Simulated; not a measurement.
# IrO2 as a strained film

Level of theory: DFT PBE, scalar-relativistic, plane waves, PAW. Run with 420 eV cutoff, 8×8×12 k-mesh, Gaussian smearing of 0.10 eV, no spin polarisation.

Starting point, cell and atoms relaxed:

```yaml
crystal:
  lattice:
    - [4.52883, 0.00000, 0.00000]
    - [0.00000, 4.52883, 0.00000]
    - [0.00000, 0.00000, 3.17986]
  atoms:
    - { symbol: Ir, position: [0.50000, 0.50000, 0.50000] }
    - { symbol: Ir, position: [0.00000, 0.00000, 0.00000] }
    - { symbol: O, position: [0.69158, 0.69158, 0.00000] }
    - { symbol: O, position: [0.80842, 0.19158, 0.50000] }
    - { symbol: O, position: [0.30842, 0.30842, 0.00000] }
    - { symbol: O, position: [0.19158, 0.80842, 0.50000] }
```

The a-b plane is strained alike in both directions, as on a substrate, while c and the atoms relax within the symmetry that the strain leaves. Stress is positive in compression; energies are free energies at the smearing used, per atom. In a metal the modulus and the response of c depend on the k mesh and the smearing, and in simple metals such as Al they can be off by tens of per cent.

Spin–orbit coupling is left out, which can shift energies with elements as heavy as these.

| strain (%) | c (Å) | σ in plane (GPa) | ΔE (meV/atom) |
| --- | --- | --- | --- |
| -6.0 | 3.2950 | 35.38 | 128.43 |
| -4.0 | 3.2573 | 21.33 | 53.73 |
| -2.0 | 3.2190 | 9.68 | 12.67 |
| +0.0 | 3.1799 | 0.01 | 0.00 |
| +2.0 | 3.1399 | -8.03 | 11.29 |
| +4.0 | 3.0994 | -14.71 | 42.75 |
| +6.0 | 3.0588 | -20.22 | 91.19 |

Problem. Get the biaxial modulus twice, from the stresses and from the energies of the innermost pair.

Solution. From stress: M = −Δσ/Δε = (9.68 − (-8.03)) / 0.040 = 443 GPa. Two in-plane directions each store σε/2, so the energy density is Mε²: M = (mean ΔE)/(V ε²) = 11.98 meV / (10.870 Å³ × 0.020²) × 0.16022 GPa Å³/meV = 441 GPa. The two agree.

Problem. How well does Mε², with M from the stresses, predict the outermost points?

Solution. 108.1 meV predicted against 128.4 computed at -6.0 %; 108.1 meV predicted against 91.2 computed at +6.0 %. Compression costs more than stretching, the usual sign of bonds that stiffen as they shorten.

Problem. How does c respond, and up to what thickness can a film with 1 % or 2 % misfit stay coherent on a thick substrate?

Solution. c answers with ε_c = −0.62 ε. In an isotropic solid that ratio is 2ν/(1 − ν), so ν = r/(2 + r) = 0.24. A film of thickness h stores Mε²h per area, 44.3 mJ/m² per nm at 1 %. The Matthews–Blakeslee balance for pure edge misfit dislocations, h = b/(8πf(1 + ν)) × (ln(h/b) + 1), with b taken as the in-plane vector a = 4.53 Å, solved by iteration, gives 4.9 nm at f = 1 % and 1.7 nm at 2 %. This is an isotropic estimate in which the moduli cancel; the real Burgers vector, glide system, anisotropy and slow kinetics can shift it by a factor of a few, mostly upward.

Wall times with 6 atoms in the input, where recorded: PBE single point, 10 s; PBE cell relaxation (6 runs), 75 s to 1.8 min each. They ran on one thread of Arm Neoverse V2. Launch command: `dft run input.yaml --threads 1 --pin off --max-ram 2560MiB --backend cpu --events-out ev --progress --plain --runs-dir out`. This isn't a like-for-like benchmark. The hosts were shared, so the times are rough. The program was a development build.
